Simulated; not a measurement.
## All-electron card of YbZn

```
Yb Zn
1.0
     3.61177    0.00000    0.00000
     0.00000    3.61177    0.00000
     0.00000    0.00000    3.61177
Yb Zn
1 1
Direct
  0.00000 0.00000 0.00000
  0.50000 0.50000 0.50000
```

Atoms are numbered in the order listed.

The conventional cell has a = 3.612 Å, b = 3.612 Å, c = 3.612 Å, α = 90.00°, β = 90.00°, γ = 90.00°. Around Yb (atom 1) lie 8 Zn at 3.13 Å. Zn (atom 2) has 8 Yb at 3.13 Å as nearest neighbours.

The cell is the one relaxed in the Materials Project (mp-1703), not relaxed further here; entries there can be hypothetical.

Semilocal functionals without a Hubbard term describe localised f shells poorly; where the shell is localised, the real material differs.

Spin–orbit coupling is left out, though it moves levels of the heavy atoms by tenths of an eV or more.

Methods: DFT, r2SCAN, all-electron LAPW, scalar-relativistic; DFT, r2SCAN, PAW with the program's default frozen-core files, scalar-relativistic.

For LAPW: a Γ-centred 9×9×9 k mesh, Fermi–Dirac smearing of 0.05 eV, basis error target 0.5 meV/atom, no spin polarisation. PAW takes a cutoff of 500 eV at this cell (files made with PBE, cores remade for this functional). The runs share mesh, smearing and spin set-up. Values come from LAPW unless marked.

| Item | Value |
| --- | --- |
| Pressure at this cell | -24.2 kbar |
| Volume per atom | 23.56 Å³ |

Task: Give the computed value. Bader charges (from the PAW run).

Result: Yb1 +1.21, Zn2 -1.21 e.

Task: Löwdin charges (with 0.31 e of the cell spilling out of the atomic basis, so their sizes and signs hang on that basis): what does the calculation give?

Result: Yb1 -0.83, Zn2 1.14 e.

Task: Predict this quantity. Band gap.

Result: none: bands cross the Fermi level, a metal.

Task: Predict this quantity. Density of states at the Fermi level (0.2 eV bin).

Result: 1.83 states/eV per cell.

Cost: of two timed runs behind this (inputs of 2 atoms), the shorter needed 20 s of wall time and the longer 30 s, on one thread (processor not recorded). The program was a development build.
